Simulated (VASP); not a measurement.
Something may be wrong with this VASP 6.6.1 calculation of NdN.

File INCAR:

```
ALGO = Fast ; EDIFF = 1E-6
ENCUT = 520 ; GGA = PE
ISIF = 2 ; ISMEAR = -5
ISPIN = 2 ; LASPH = T
LCHARG = F ; LMAXMIX = 6
LORBIT = 11 ; LREAL = F
LWAVE = F ; MAGMOM = 3 0
NBANDS = 20 ; NELM = 88
PREC = Accurate ; SIGMA = 0.05
```

File KPOINTS:

```
k-points
0
Gamma
  2 1 1
```

POSCAR

```
NdN
1.0
    0.0000000000      2.5660000000      2.5660000000
    2.4633600000      0.0000000000      2.5660000000
    2.4633600000      2.5660000000      0.0000000000
Nd N
1 1
Direct
    0.5000000000      0.5000000000      0.5000000000
    0.0000000000      0.0000000000      0.0000000000
```

Potentials or basis: VASP PAW PBE potentials, release 64 (Nd, N).

The run is started by

```sh
$ cat potpaw_PBE.64/Nd/POTCAR potpaw_PBE.64/N/POTCAR > POTCAR
$ mpirun -np 1 vasp_std > vasp.out
```

OUTCAR:

```text
EDIFF = 1E-6
   ENCUT = 520
   GGA = PE
   ISIF = 2
   ISMEAR = -5
   ISPIN = 2
   LASPH = T
   LORBIT = 11
   LREAL = F
   NELM = 88
[... 130 lines left out ...]
|     EEEEEEE  RRRRRR   RRRRRR   OOOOOOO  RRRRRR      ###     ###     ###     |
|     E        R     R  R     R  O     O  R     R     ###     ###     ###     |
|     E        R     R  R     R  O     O  R     R     ###     ###     ###     |
|     EEEEE    RRRRRR   RRRRRR   O     O  RRRRRR       #       #       #      |
|     E        R   R    R   R    O     O  R   R                               |
|     E        R    R   R    R   O     O  R    R      ###     ###     ###     |
|     EEEEEEE  R     R  R     R  OOOOOOO  R     R     ###     ###     ###     |
|                                                                             |
|     IBZKPT: tetrahedron method fails for NKPT<4. NKPT = 2                   |
|                                                                             |
|       ---->  I REFUSE TO CONTINUE WITH THIS SICK JOB ... BYE!!! <----       |
|                                                                             |
 -----------------------------------------------------------------------------
```

On the terminal:

```text
POSCAR found type information on POSCAR NdN
 POSCAR found :  2 types and       2 ions
[... 36 lines left out ...]

1
```

Question: What happened, and what is wrong with the input?

Answer: The program refused the input. The input holds a flaw that was put in on purpose: tetrahedra on too few k points (ISMEAR = -5; k = 2 × 1 × 1).

Timing: the PBE single point behind this (2 atoms in its input) lasted 0.5 s of wall time on one MPI rank of Intel Xeon 6975P-C (Granite Rapids). The host was shared with other jobs, which can slow a run.
